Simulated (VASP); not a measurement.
Here is a VASP 6.6.1 calculation.

File INCAR:

```
SYSTEM = LaFeSi
PREC = Accurate
ENCUT = 520
EDIFF = 1E-7
ISMEAR = -1
SIGMA = 0.05
LREAL = .FALSE.
LASPH = .TRUE.
NELM = 150
ALGO = Normal
ISIF = 2
LWAVE = .FALSE.
LCHARG = .FALSE.
ISPIN = 2
MAGMOM = 0 0 3 3 0 0
LORBIT = 11
LMAXMIX = 6
GGA = PE
NBANDS = 36
```

Contents of KPOINTS:

```
Automatic mesh
0
G
  7 7 4
  0 0 0
```

POSCAR

```
LaFeSi
1.0
    4.1404319200      0.0000000000      0.0000000000
    0.0000000000      4.1404319200      0.0000000000
    0.0000000000      0.0000000000      7.3062533000
La Fe Si
2 2 2
Direct
    0.0000000000      0.5000000000      0.3118657600
    0.5000000000      0.0000000000      0.6881342400
    0.5000000000      0.5000000000      0.0000000000
    0.0000000000      0.0000000000      0.0000000000
    0.0000000000      0.5000000000      0.8343256200
    0.5000000000      0.0000000000      0.1656743800
```

Potentials or basis: VASP PAW PBE potentials, release 64 (La, Fe, Si).

Launch:

```console
$ cat potpaw_PBE.64/La/POTCAR potpaw_PBE.64/Fe/POTCAR potpaw_PBE.64/Si/POTCAR > POTCAR
$ mpirun -np 1 vasp_std > vasp.out
```

Estimate the pressure.

-5.1 GPa.

Estimate the largest force.

0.888 eV/Å.

Forces in eV/Å, atoms in the order of the input:
```
La   0.000  0.000 -0.468
La   0.000  0.000  0.468
Fe   0.000  0.000  0.000
Fe   0.000  0.000  0.000
Si   0.000  0.000  0.888
Si   0.000  0.000 -0.888
```

Spin-orbit coupling is left out, which matters for the levels of La.

Timing: the PBE single point behind this (6 atoms in its input) took 4.1 min of wall time on one MPI rank of Intel Xeon 6975P-C (Granite Rapids). The host was shared with other jobs.
